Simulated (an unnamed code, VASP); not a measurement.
## SiO2: VASP beside the unnamed code

One calculation is typed for both programs; each brings its own data sets. How far apart do they land? The cell is taken from a series of runs on this material, whose earlier steps may have relaxed, scaled, displaced or heated it; both programs get it as it stands.

Method: plane waves, with VASP 6.6.1 beside it; PBEsol, in the unnamed code.

## 1. Set-up

Symmetry: Pccn, No. 56, orthorhombic system. Conventional cell: a = 4.712 Å, b = 8.093 Å, c = 8.531 Å, α = 90.00°, β = 90.00°, γ = 90.00°. Nearest to Si lie 4 O at 1.60 to 1.63 Å. O has 2 Si at 1.60 Å nearest. Nearest to O lie 2 Si at 1.62 to 1.63 Å. Nearest to O lie 2 Si at 1.61 Å. Farther neighbours and most contacts between anions are not listed.

## 2. VASP: single point, PBEsol

A single point takes one fixed geometry, so differences don't come from the geometry; what else differs is listed under the comparison.

Lines of VASP's logs that name or quote its potential files are left out.

The input, INCAR:

```
SYSTEM = SiO2
PREC = Accurate
ENCUT = 520
EDIFF = 1E-06
NELM = 120
ISMEAR = 0
SIGMA = 0.01
LREAL = .FALSE.
ALGO = Normal
GGA = PS
NBANDS = 88
LORBIT = 11
LWAVE = .FALSE.
LCHARG = .FALSE.
ISIF = 2
LASPH = .TRUE.
GGA_COMPAT = .FALSE.
EFERMI = MIDGAP
KPAR = 4
```

The input, POSCAR:

```
SiO2
1.0
    4.7115572900      0.0000000000      0.0000000000
    0.0000000000      8.0925995600      0.0000000000
    0.0000000000      0.0000000000      8.5306101900
Si O
8 16
Direct
    0.3561200438      0.0627578349      0.6595700452
    0.6438799562      0.9372421651      0.3404299548
    0.8561200438      0.9372421651      0.8404299548
    0.8561200438      0.5627578349      0.3404299548
    0.3561200438      0.4372421651      0.1595700452
    0.6438799562      0.5627578349      0.8404299548
    0.1438799562      0.4372421651      0.6595700452
    0.1438799562      0.0627578349      0.1595700452
    0.5000000000      1.0000000000      0.5000000000
    0.0000000000      1.0000000000      0.0000000000
    0.0880275337      0.9438574609      0.6994544585
    0.2500000000      0.2500000000      0.1387546815
    0.5000000000      0.5000000000      0.0000000000
    0.9119724663      0.4438574609      0.8005455415
    0.7500000000      0.7500000000      0.8612453185
    0.7500000000      0.7500000000      0.3612453185
    0.0000000000      0.5000000000      0.5000000000
    0.9119724663      0.0561425391      0.3005455415
    0.4119724663      0.9438574609      0.1994544585
    0.0880275337      0.5561425391      0.1994544585
    0.2500000000      0.2500000000      0.6387546815
    0.4119724663      0.5561425391      0.6994544585
    0.5880275337      0.4438574609      0.3005455415
    0.5880275337      0.0561425391      0.8005455415
```

The input, KPOINTS:

```
Automatic mesh
0
Gamma
4 2 2
0 0 0
```

Potentials, in the order of the species: Si and O (PBE family, release 64).

On the command line:

```console
mpirun -np 4 vasp_std
```

Numbers of over 12 decimals in the logs are rounded to 6 here.

The program printed:

```text
[banner, memory and clock lines left out]
running    4 mpi-ranks, on    1 nodes
 distrk:  each k-point on    1 cores,    4 groups
 distr:  one band on    1 cores,    1 groups

 POSCAR found type information on POSCAR SiO
 POSCAR found :  2 types and      24 ions
|                                                                             |
|               ----> ADVICE to this user running VASP <----                  |
|                                                                             |
|     You have a (more or less) 'large supercell' and for larger cells it     |
|     might be more efficient to use real-space projection operators.         |
|     Therefore, try LREAL= Auto in the INCAR file.                           |
|     Mind: For very accurate calculation, you might also keep the            |
|     reciprocal projection scheme (i.e. LREAL=.FALSE.).                      |
|                                                                             |

|                                                                             |
|               ----> ADVICE to this user running VASP <----                  |
|                                                                             |
|     You enforced a specific xc type in the INCAR file but a different       |
|     [... a line on the potential file left out ...]
|     I HOPE YOU KNOW WHAT YOU ARE DOING!                                     |
|                                                                             |

 LDA part: xc-table for (Slater+PW92), standard interpolation
 POSCAR, INCAR and KPOINTS ok, starting setup
 FFT: planning ... GRIDC
 FFT: planning ... GRID_SOFT
 FFT: planning ... GRID
 WAVECAR not read
 entering main loop
       N       E                     dE             d eps       ncg     rms          rms(c)
DAV:   1     0.782410107029E+03    0.78241E+03   -0.65661E+04  2112   0.133E+03
DAV:   2    -0.156098942764E+03   -0.93851E+03   -0.90925E+03  2576   0.312E+02
DAV:   3    -0.219841720088E+03   -0.63743E+02   -0.63363E+02  2616   0.854E+01
DAV:   4    -0.220735413932E+03   -0.89369E+00   -0.89146E+00  2624   0.109E+01
DAV:   5    -0.220752185503E+03   -0.16772E-01   -0.16757E-01  2560   0.141E+00    0.408E+01
DAV:   6    -0.197336789743E+03    0.23415E+02   -0.88046E+01  2464   0.305E+01    0.200E+01
DAV:   7    -0.197158364862E+03    0.17842E+00   -0.26036E+00  2512   0.480E+00    0.712E+00
DAV:   8    -0.197078234632E+03    0.80130E-01   -0.12488E-01  2576   0.161E+00    0.271E+00
DAV:   9    -0.197092369124E+03   -0.14134E-01   -0.59013E-02  2304   0.106E+00    0.520E-01
DAV:  10    -0.197098855457E+03   -0.64863E-02   -0.10122E-02  2520   0.344E-01    0.165E-01
DAV:  11    -0.197099036066E+03   -0.18061E-03   -0.20472E-03  2504   0.174E-01    0.240E-02
DAV:  12    -0.197099154950E+03   -0.11888E-03   -0.19521E-04  2464   0.561E-02    0.227E-02
DAV:  13    -0.197099188043E+03   -0.33093E-04   -0.19484E-05  2504   0.200E-02    0.208E-02
DAV:  14    -0.197099199747E+03   -0.11704E-04   -0.26005E-05  2360   0.190E-02    0.460E-03
DAV:  15    -0.197099199768E+03   -0.20904E-07   -0.11287E-06  1848   0.558E-03
   1 F= -.19709920E+03 E0= -.19709920E+03  d E =0.000000E+00
```

From OUTCAR (step 2):

```text
ion  position               nearest neighbor table
   1  0.356  0.063  0.660-   9 1.60  21 1.61  11 1.62  24 1.63   3 2.99   3 2.99
   2  0.644  0.937  0.340-   9 1.60  16 1.61  18 1.62  19 1.63   8 2.99   8 2.99
   3  0.856  0.937  0.840-  10 1.60  15 1.61  24 1.62  11 1.63   1 2.99   1 2.99
   4  0.856  0.563  0.340-  17 1.60  16 1.61  23 1.62  20 1.63   5 2.99   5 2.99
   5  0.356  0.437  0.160-  13 1.60  12 1.61  20 1.62  23 1.63   4 2.99   4 2.99
   6  0.644  0.563  0.840-  13 1.60  15 1.61  14 1.62  22 1.63   7 2.99   7 2.99
   7  0.144  0.437  0.660-  17 1.60  21 1.61  22 1.62  14 1.63   6 2.99   6 2.99
   8  0.144  0.063  0.160-  10 1.60  12 1.61  19 1.62  18 1.63   2 2.99   2 2.99
   9  0.500  0.000  0.500-   1 1.60   2 1.60
  10  0.000  0.000  0.000-   3 1.60   8 1.60
  11  0.088  0.944  0.699-   1 1.62   3 1.63
  12  0.250  0.250  0.139-   5 1.61   8 1.61
  13  0.500  0.500  0.000-   5 1.60   6 1.60
  14  0.912  0.444  0.801-   6 1.62   7 1.63
  15  0.750  0.750  0.861-   3 1.61   6 1.61
  16  0.750  0.750  0.361-   2 1.61   4 1.61
  17  0.000  0.500  0.500-   4 1.60   7 1.60
  18  0.912  0.056  0.301-   2 1.62   8 1.63
  19  0.412  0.944  0.199-   8 1.62   2 1.63
  20  0.088  0.556  0.199-   5 1.62   4 1.63
  21  0.250  0.250  0.639-   1 1.61   7 1.61
  22  0.412  0.556  0.699-   7 1.62   6 1.63
  23  0.588  0.444  0.301-   4 1.62   5 1.63
  24  0.588  0.056  0.801-   3 1.62   1 1.63

  LATTYP: Found a simple orthorhombic cell.
 ALAT       =     4.7115572900
 B/A-ratio  =     1.7176061039
 C/A-ratio  =     1.8105712538

 Subroutine GETGRP returns: Found  8 space group operations
 (whereof  2 operations were pure point group operations)

The static configuration has the point symmetry S_2 .
 The point group associated with its full space group is D_2h.

 Found     12 irreducible k-points:

   k-points           NKPTS =     12   k-points in BZ     NKDIM =     12   number of bands    NBANDS=     88

   dimension x,y,z NGX =    36 NGY =   60 NGZ =   64
   dimension x,y,z NGXF=    72 NGYF=  120 NGZF=  128

   ENCUT  =  520.0 eV  38.22 Ry    6.18 a.u.   8.76 15.05 15.86*2*pi/ulx,y,z

   NELECT =     128.0000    total number of electrons

 k-points in reciprocal lattice and weights: Automatic mesh
   0.00000000  0.00000000  0.00000000       0.062
   0.25000000  0.00000000  0.00000000       0.125
   0.50000000  0.00000000  0.00000000       0.062
   0.00000000  0.50000000  0.00000000       0.062
   0.25000000  0.50000000  0.00000000       0.125
   0.50000000  0.50000000  0.00000000       0.062
   0.00000000  0.00000000  0.50000000       0.062
   0.25000000  0.00000000  0.50000000       0.125
   0.50000000  0.00000000  0.50000000       0.062
   0.00000000  0.50000000  0.50000000       0.062
   0.25000000  0.50000000  0.50000000       0.125
   0.50000000  0.50000000  0.50000000       0.062

 average (electrostatic) potential at core
       1 -86.8398       2 -86.8398       3 -86.8398       4 -86.8398       5 -86.8398
       6 -86.8398       7 -86.8398       8 -86.8398       9 -73.0269      10 -73.0269
      11 -72.8956      12 -73.0116      13 -73.0269      14 -72.8956      15 -73.0116
      16 -73.0116      17 -73.0269      18 -72.8956      19 -72.8956      20 -72.8956
      21 -73.0116      22 -72.8956      23 -72.8956      24 -72.8956

 E-fermi :   3.3353

 k-point     1 :       0.0000    0.0000    0.0000
  band No.  band energies     occupation
    ...
     60      -0.0338      2.00000
     61       0.1488      2.00000
     62       0.2799      2.00000
     63       0.4686      2.00000
     64       0.5250      2.00000
     65       6.1457      0.00000
     66       8.4074      0.00000
     67       8.4524      0.00000
     68       8.7727      0.00000
     69       9.2146      0.00000
    ...

 k-point     2 :       0.2500    0.0000    0.0000
  band No.  band energies     occupation
    ...
     60       0.0435      2.00000
     61       0.1094      2.00000
     62       0.1900      2.00000
     63       0.3489      2.00000
     64       0.4055      2.00000
     65       6.8918      0.00000
     66       8.7252      0.00000
     67       9.0581      0.00000
     68       9.1701      0.00000
     69       9.3595      0.00000
    ...

 k-point     3 :       0.5000    0.0000    0.0000
  band No.  band energies     occupation
    ...
     60      -0.1100      2.00000
     61       0.0602      2.00000
     62       0.0602      2.00000
     63       0.2447      2.00000
     64       0.2447      2.00000
     65       8.4080      0.00000
     66       8.4080      0.00000
     67       9.2425      0.00000
     68       9.2425      0.00000
     69       9.7648      0.00000
    ...

  Total        3.6020578      3.9944120      3.9767742      0.0000000      0.0000000      0.0000000
  in kB       17.7430646     19.6757280     19.5888477      0.0000000      0.0000000      0.0000000
  external PRESSURE =      19.0025468 kB  Pullay stress =       0.0000000 kB

  energy-cutoff  :      520.00
  volume of cell :      325.26
      direct lattice vectors                 reciprocal lattice vectors
     4.711557290  0.000000000  0.000000000     0.212244050  0.000000000  0.000000000
     0.000000000  8.092599560  0.000000000     0.000000000  0.123569688  0.000000000
     0.000000000  0.000000000  8.530610190     0.000000000  0.000000000  0.117224909

 POSITION                                       TOTAL-FORCE (eV/Angst)
 -----------------------------------------------------------------------------------
      1.67788      0.50787      5.62653        -0.007332      0.004685     -0.019676
      3.03368      7.58473      2.90408         0.007332     -0.004685      0.019676
      4.03366      7.58473      7.16938        -0.007332     -0.004685      0.019676
      4.03366      4.55417      2.90408        -0.007332      0.004685      0.019676
      1.67788      3.53843      1.36123        -0.007332     -0.004685     -0.019676
      3.03368      4.55417      7.16938         0.007332      0.004685      0.019676
      0.67790      3.53843      5.62653         0.007332     -0.004685     -0.019676
      0.67790      0.50787      1.36123         0.007332      0.004685     -0.019676
      2.35578      0.00000      4.26531        -0.000000      0.000000      0.000000
      0.00000      0.00000      0.00000        -0.000000      0.000000      0.000000
      0.41475      7.63826      5.96677        -0.002620     -0.021339     -0.015614
      1.17789      2.02315      1.18366        -0.000000      0.000000     -0.000598
      2.35578      4.04630      0.00000        -0.000000      0.000000      0.000000
      4.29681      3.59196      6.82914         0.002620     -0.021339      0.015614
      3.53367      6.06945      7.34695        -0.000000      0.000000      0.000598
      3.53367      6.06945      3.08164        -0.000000      0.000000      0.000598
      0.00000      4.04630      4.26531        -0.000000      0.000000      0.000000
      4.29681      0.45434      2.56384         0.002620      0.021339      0.015614
      1.94103      7.63826      1.70147         0.002620     -0.021339     -0.015614
      0.41475      4.50064      1.70147        -0.002620      0.021339     -0.015614
      1.17789      2.02315      5.44897        -0.000000      0.000000     -0.000598
      1.94103      4.50064      5.96677         0.002620      0.021339     -0.015614
      2.77053      3.59196      2.56384        -0.002620     -0.021339      0.015614
      2.77053      0.45434      6.82914        -0.002620      0.021339      0.015614
 -----------------------------------------------------------------------------------
    total drift:                                0.000000     -0.000000     -0.000000

  FREE ENERGIE OF THE ION-ELECTRON SYSTEM (eV)
  ---------------------------------------------------
  free  energy   TOTEN  =      -197.0991997681 eV

  energy  without entropy=     -197.0991997681  energy(sigma->0) =     -197.09919977

 total charge
# of ion       s       p       d       tot
------------------------------------------
    1        0.646   1.008   0.000   1.655
    2        0.646   1.008   0.000   1.655
    3        0.646   1.008   0.000   1.655
    4        0.646   1.008   0.000   1.655
    5        0.646   1.008   0.000   1.655
    6        0.646   1.008   0.000   1.655
    7        0.646   1.008   0.000   1.655
    8        0.646   1.008   0.000   1.655
    9        1.539   3.715   0.000   5.254
   10        1.539   3.715   0.000   5.254
   11        1.549   3.666   0.000   5.215
   12        1.540   3.709   0.000   5.249
   13        1.539   3.715   0.000   5.254
   14        1.549   3.666   0.000   5.215
   15        1.540   3.709   0.000   5.249
   16        1.540   3.709   0.000   5.249
   17        1.539   3.715   0.000   5.254
   18        1.549   3.666   0.000   5.215
   19        1.549   3.666   0.000   5.215
   20        1.549   3.666   0.000   5.215
   21        1.540   3.709   0.000   5.249
   22        1.549   3.666   0.000   5.215
   23        1.549   3.666   0.000   5.215
   24        1.549   3.666   0.000   5.215
--------------------------------------------------
tot         29.877  67.098   0.000  96.975

[... 3 further parts left out ...]
```

The run ends at a pressure of 1.90 GPa, with forces up to 0.027 eV/Å.

(Continued in part 2 of 2.)

[Lines on the potential files, build, host, timing and source positions are cut from VASP's logs without a mark.]

[Logs are printed without paths, hosts, clocks, repeated set-up lines and the standing remarks that a program may print on its own settings, such as how far it seeks lower states.]

[Hosts, paths, dates, database ids (printed as entryN), source tags and the programs' standing remarks are cut or masked in the printed files.]

[VASP runs that did not converge can be left out without a line of their own.]
